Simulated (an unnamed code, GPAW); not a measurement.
Given: the input of a run of the unnamed code on Hf2AlSi. Atoms were shifted at random by some hundredths of an Å from the given cell, which wasn't relaxed again for these runs. The cell comes from a database or a generator and needn't be the stable form of this composition.

File input.yaml:

```yaml
crystal:
  lattice:
    - [3.827678, 0.0, 0.0]
    - [0.0, 1.890086, 5.042673]
    - [0.0, -1.890086, 5.042673]
  atoms:
    - { symbol: Hf, position: [-0.00035, 0.149073, 0.143029] }
    - { symbol: Hf, position: [0.502272, 0.856892, 0.856509] }
    - { symbol: Si, position: [-0.002733, 0.41391, 0.435361] }
    - { symbol: Al, position: [0.508972, 0.574497, 0.578203] }
kpoints:
  mp_grid: { grid: [7, 8, 8] }
scf:
  occupations: { method: fermi_dirac, width: 0.05 }
hamiltonian:
  xc: pbesol
  pseudopotentials: { kind: all_electron, lapw: { basis_error: 0.001 } }
output:
  forces: true
  stress: true
  eigenvalues: true
  populations: true
```

Potentials or basis: all-electron LAPW, scalar-relativistic.

Run with:

```sh
$ dft run input.yaml --threads 2 --pin off --max-ram 8192MiB --backend cpu --events-out ev --progress --plain --runs-dir out
```

**Question.** Translate it to GPAW 26.7.0 (ASE script). Potentials or basis there: PAW data sets generated for this functional, cutoff 600 eV.

**Answer.** As run (cutoffs and basis follow the program's own potentials, and thresholds, step limits or extra output files can differ):

The input run.py:

```python
from ase import Atoms
from ase.dft.bandgap import bandgap
from ase.io import write
from ase.units import GPa
from gpaw import GPAW, PW, setup_paths

setup_paths.insert(0, '.')

atoms = Atoms(['Hf', 'Hf', 'Si', 'Al'],
              cell=[[3.827678, 0.0, 0.0],
                    [0.0, 1.890086, 5.042673],
                    [0.0, -1.890086, 5.042673]],
              scaled_positions=[[-0.00035, 0.149073, 0.143029],
                                [0.502272, 0.856892, 0.856509],
                                [-0.002733, 0.41391, 0.435361],
                                [0.508972, 0.574497, 0.578203]],
              pbc=True)

calc = GPAW(mode=PW(600),
            xc='PBEsol',
            kpts={'size': (7, 8, 8), 'gamma': True},
            occupations={'name': 'fermi-dirac', 'width': 0.05},
            nbands=31,
            convergence={'density': 1e-05, 'energy': 1e-05},
            maxiter=150,
            txt='gpaw.txt')
atoms.calc = calc
energy = atoms.get_potential_energy()
forces = atoms.get_forces()
stress = atoms.get_stress()
calc.write('gs.gpw')
write('result.traj', atoms)
print(f'Energy: {energy:.6f} eV')
print('Forces (eV/A):')
print(forces.round(4))
print('Stress (GPa):', (stress / GPa).round(3))
print('Fermi level:', round(calc.get_fermi_level(), 4), 'eV')
print(f'Gap: {bandgap(calc)[0]:.4f} eV, direct: {bandgap(calc, direct=True)[0]:.4f} eV')
```

Potentials or basis: PAW data sets generated in the run's folder for this functional, pw.

Launch:

```bash
$ gpaw-setup -f PBEsol Al Hf Si
$ OMP_NUM_THREADS=1 python run.py
```

Both were run:

|  | unnamed code | GPAW |
| --- | --- | --- |
| Pressure | -3.7 GPa | -3.1 GPa |
| Largest force | 0.792 eV/Å | 0.802 eV/Å |

Where the unnamed code's input types no cutoff or centring, it takes its own default and a Γ-centred mesh.

Pressure is positive in compression.

Wall time with 4 atoms in the input: PBEsol single point in the unnamed code, 3.8 min on 2 threads of AMD EPYC 7R43 (Zen 3). Time covers all that its run computed. The hosts were shared, and the unnamed code was a development build.
